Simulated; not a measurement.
# P vacancy in LaPIr

Level of theory: PBE, no spin polarisation, scalar-relativistic; plane waves to 420 eV (PAW set soft_2), k-mesh 3×3×3.

The relaxed host crystal (no gap at this level of theory):

```yaml
crystal:
  lattice:
    - [-2.08310, 2.08310, 7.18181]
    - [2.08310, -2.08310, 7.18181]
    - [2.08310, 2.08310, -7.18181]
  atoms:
    - { symbol: Ir, position: [0.66238, 0.16238, 0.50000] }
    - { symbol: Ir, position: [0.91238, 0.91238, 0.00000] }
    - { symbol: La, position: [0.50069, 0.50069, 0.00000] }
    - { symbol: La, position: [0.25069, 0.75069, 0.50000] }
    - { symbol: P, position: [0.07951, 0.07951, 0.00000] }
    - { symbol: P, position: [0.82951, 0.32951, 0.50000] }
```

Supercell of 30 atoms, rows of the matrix [[-1,-2,-3],[2,-1,1],[-1,1,1]] times the cell vectors; P vacancy at (0.080, 0.080, 0.000) in fractions of the cell above. Atoms are relaxed at the host's cell.

**Question.** How does the lattice relax around the defect?

**Answer.** Distances from the empty P site (Å), by shell of the perfect crystal:

| shell | perfect crystal | relaxed, charge 0 |
| --- | --- | --- |
| 3 Ir | 2.40 | 2.69 (2.67 to 2.71) |
| 4 La | 3.16 | 3.13 |
| 2 La | 3.22 | 3.15 |

```tsv
charge	gap of the cell on the mesh (eV)
0	0.00
```

Formation energy of the neutral defect: 3.25 eV, taking atoms from and to the elements' standard states (no corrections for gases), so it belongs to those chemical potentials alone.

Relaxed cell at charge 0:

```
LaPIr V_P charge 0
1.0
    -8.3324   -4.1662    0.0000
    -4.1662    8.3324    0.0000
     6.2493   -2.0831   -7.1818
Ir La P
10 10 9
Direct
  0.5170 0.4498 0.6546
  0.1389 0.2389 0.6779
  0.7376 0.0049 0.6546
  0.3413 0.8394 0.6727
  0.9315 0.6334 0.6727
  0.0839 0.0850 0.1762
  0.6922 0.8911 0.1762
  0.2899 0.6827 0.1684
  0.9094 0.5094 0.2188
  0.4785 0.2857 0.1684
  0.2971 0.8971 0.9942
  0.8967 0.6976 0.0024
  0.5051 0.5048 0.9999
  0.0948 0.2951 0.9999
  0.7056 0.1047 0.0024
  0.3585 0.0557 0.5042
  0.9522 0.8520 0.5044
  0.5502 0.6502 0.5003
  0.1521 0.4523 0.5044
  0.7458 0.2485 0.5042
  0.3200 0.1208 0.8381
  0.9266 0.9178 0.8484
  0.5218 0.7306 0.8484
  0.1181 0.5174 0.8381
  0.3687 0.2503 0.3287
  0.9731 0.0731 0.3462
  0.5600 0.8783 0.3287
  0.1766 0.6794 0.3370
  0.7603 0.4575 0.3370
```

Caveats: small supercell, so energies and levels can be off by tenths of an eV; the atoms kept the symmetry of the start, so a distorted state could lie lower.

Wall time of the runs, where recorded: PBE single point (30 atoms), 19 s; PBE cell relaxation (6 atoms), 51 s; PBE relaxation (29 atoms), 3.8 min. They ran on 8 threads of Arm Neoverse V2. Launch command: `dft run input.yaml --threads 8 --pin off --max-ram 14336MiB --backend cpu --events-out ev --progress --plain --runs-dir out`. The times give a sense of scale, and aren't a controlled comparison. The machines were shared with other jobs. The program was a development build.
